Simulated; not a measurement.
Runs of the program on AlN. The structure is cubic, space group F-43m (No. 216). The conventional cell has a = 4.368 Å, b = 4.368 Å, c = 4.368 Å, α = 90.00°, β = 90.00°, γ = 90.00°. Around Al (site symmetry -43m) lie 4 N at 1.89 Å. N (site symmetry -43m) is surrounded by 4 Al at 1.89 Å. Measurements of this composition are mostly on another form, of space group No. 186.

| task | level | potentials or basis | cell | cutoff (eV) | smearing | basis error allowed | gap on the mesh (eV) | pressure (GPa) | relaxed volume (Å³/atom) |
| --- | --- | --- | --- | --- | --- | --- | --- | --- | --- |
| band structure | revPBE | all-electron LAPW, scalar-relativistic | as given | 377 | fermi-dirac 0.05 eV | 0.001 eV/atom | 3.35 | 7.5 | - |
| relaxation of cell and atoms | RPBE+D3(BJ) | all-electron LAPW, scalar-relativistic | relaxed | - | fermi-dirac 0.05 eV | 0.001 eV/atom | 3.39 | 0.0 | (b) |
| Born charges and dielectric tensor | PBEsol | all-electron PAW datasets made for the crystal | as given | 400 | fixed | - | (a) | - | - |
| band structure | r2SCAN | all-electron LAPW, scalar-relativistic | as given | 378 | fermi-dirac 0.05 eV | 0.001 eV/atom | 3.94 | 0.3 | - |
| relaxation of cell and atoms | BLYP | all-electron LAPW, scalar-relativistic | relaxed | - | fermi-dirac 0.05 eV | 0.001 eV/atom | 3.65 | 0.0 | 10.83 |
| electron localisation function | r2SCAN+D3(BJ) | all-electron PAW datasets made for the crystal | as given | 420 | gaussian 0.1 eV | - | 3.94 | -1.7 | - |

Alike in all rows: no spin polarisation; k mesh 10 × 10 × 10.

Question: Fill in the values left out.

Answer: (a) 3.19; (b) 9.78.

Caveats: the program warned that the printed levels may be off, so bands, gaps and densities of states are rough (some runs); the dispersion damping was fitted for another functional or another form of the correction (some runs).

A k mesh can miss the band edges.

The runs don't all hold the same shells in valence.

Runs at the PBE level aren't shown here.

Cost: 6 timed runs behind this (inputs of 2 atoms) needed 19 s to 2.6 min of wall time each (median 41 s), on one thread of Intel Xeon at 2.5 GHz (Skylake/Cascade Lake). Of these: revPBE band structure, 19 s; r2SCAN band structure, 28 s; BLYP cell relaxation, 55 s; RPBE+D3(BJ) cell relaxation, 58 s. Launch command: `dft run input.yaml --threads 1 --pin off --max-ram 3072MiB --backend cpu --events-out ev --progress --plain --runs-dir out`. Each time covers all that its run computed. The hosts were shared with other jobs. The program was a development build.
